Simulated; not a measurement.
GdSi in the FeB-type structure

**The experiment.** The Crystallography Open Database holds a cell as deposited of orthorhombic GdSi (space group Pnma), temperature not stated (1990, doi:10.1107/S0108270189011820): axes, shortest first, 3.858, 5.753, 7.973 Å, 22.12 Å³/atom.

Method: r²SCAN, scalar-relativistic; collinear spin; PAW, 500 eV, 4×8×6 k-mesh, Gaussian smearing of 0.05 eV; PAW files: the program's generated set soft_2.

```cif
data_structure
_symmetry_space_group_name_H-M 'P 1'
_symmetry_Int_Tables_number 1
_cell_length_a 7.9513
_cell_length_b 3.8884
_cell_length_c 5.7560
_cell_angle_alpha 90.000
_cell_angle_beta 90.000
_cell_angle_gamma 90.000
_cell_volume 177.96
loop_
_atom_site_label
_atom_site_type_symbol
_atom_site_fract_x
_atom_site_fract_y
_atom_site_fract_z
_atom_site_occupancy
Gd1 Gd 0.82077 0.25000 0.11566 1
Gd2 Gd 0.32077 0.25000 0.38434 1
Gd3 Gd 0.17923 0.75000 0.88434 1
Gd4 Gd 0.67923 0.75000 0.61566 1
Si1 Si 0.96602 0.25000 0.62118 1
Si2 Si 0.46602 0.25000 0.87882 1
Si3 Si 0.03398 0.75000 0.37882 1
Si4 Si 0.53398 0.75000 0.12118 1
```

The start was a prototype's sites filled with these elements; the Crystallography Open Database holds the compound in this structure.

Magnetic state: ferromagnetic, site spin moments Gd 7.23; Si -0.06 μB.

The cell above was scaled in volume, and shape and atoms were relaxed at each volume within its symmetry. Energies are counted from the cell above.

The cell is relaxed to zero pressure at this level.

| V (Å³/atom) | ΔE (meV/atom) | P (GPa) | largest moment (μB) |
| --- | --- | --- | --- |
| 21.36 | 10.7 | 3.9 | 7.22 |
| 21.80 | 2.7 | 1.9 | 7.22 |
| 22.25 | 0.0 | 0.1 | 7.23 |
| 22.69 | 2.1 | -1.6 | 7.23 |
| 23.13 | 8.7 | -3.1 | 7.24 |
| 23.80 | ? | ? | ? |

Question: Fill in the withheld row.

Answer: ΔE (meV/atom): 25.7, P (GPa): -5.1, largest moment (μB): 7.25.

Question: What do the points give for the equilibrium volume, the bulk modulus and its pressure derivative (third-order Birch–Murnaghan)?

Answer: V0 = 22.26 Å³/atom, B0 = 87 GPa, B0′ = 4.1.

B0·V0 = 86.7 GPa × 22.26 Å³ = 12.05 eV/atom sets the scale: near the minimum ΔE ≈ ½ B0 V0 x², with x = V/V0 − 1, and a pressure of 0.9 GPa squeezes the volume by about 1 %. At the ends of the curve: x = −4.1 % predicts 10.0 meV/atom and the run gives 10.7; x = +6.9 % predicts 28.8 meV/atom and the run gives 25.7. Compression costs more and expansion less than the parabola says, since the crystal stiffens as it shrinks; B0′ measures that.

**Against experiment.** r²SCAN gives 3.888, 5.756, 7.951 Å and 22.25 Å³/atom, +0.6 % in volume (+0.2 % in length) from the database's cell. The axes miss by +0.8 %, +0.1 %, −0.3 %, so errors cancel in the volume. 

Without a U the 4f levels of Gd lie too near the Fermi level, so their share of the states there, and what hangs on it, is overstated. For elements this heavy, spin–orbit coupling would shift levels and gaps; it isn't included here. The run wasn't fully tested for a lower electronic state. Site moments are of spin, integrated over atomic spheres. The moments were started parallel, and the real magnetic order may be another. The run is a metal.

Run times: 6 of the runs behind this (inputs of 8 atoms) took 1.9 to 3.4 min of wall time each (median 2 min), on 4 threads of Intel Xeon 6975P-C (Granite Rapids). Launch command: `dft run input.yaml --threads 4 --pin off --max-ram 8192MiB --backend cpu --events-out ev --progress --plain --runs-dir out`. The hosts were shared, and the program was a development build.
